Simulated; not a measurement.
The system is NaCrO2.

```
Cr Na O
1.0
     1.49540    0.86337    5.25411
    -1.49540    0.86337    5.25411
     0.00000   -1.72674    5.25411
Cr Na O
1 1 2
Direct
  0.00000 0.00000 0.00000
  0.50000 0.50000 0.50000
  0.73280 0.73280 0.73280
  0.26720 0.26720 0.26720
```

The cell is a database's computed one.

Program: an electronic-structure code. Alike in all runs: potentials or basis built-in PAW; spin collinear, ferromagnetic start; cell as given; k mesh 10 × 10 × 10.

**Question.** Order these runs on this cell by their band gap on the k mesh, lowest first.
A. level LDA; cutoff (eV) 420; smearing fermi-dirac 0.05 eV; points for each segment of the path 14
B. level r2SCAN; cutoff (eV) 500; smearing fermi-dirac 0.05 eV; points for each segment of the path 14
C. level PBE; cutoff (eV) 420; smearing gaussian 0.029 eV

**Answer.** A (0.86 eV), C (1.33 eV), B (2.47 eV).

Caveats: a cell with one magnetic atom can't hold antiferromagnetic order, which such compounds often take; the magnetic or orbital state may not be the lowest (some runs).

A k mesh can miss the band edges.

Run times: 3 timed runs behind this (inputs of 4 atoms) took 5.7 to 28 s of wall time each, on 2 threads of various AMD EPYC, Arm Neoverse and Intel Xeon processors. The hosts were shared, so the times are rough. The program was a development build.
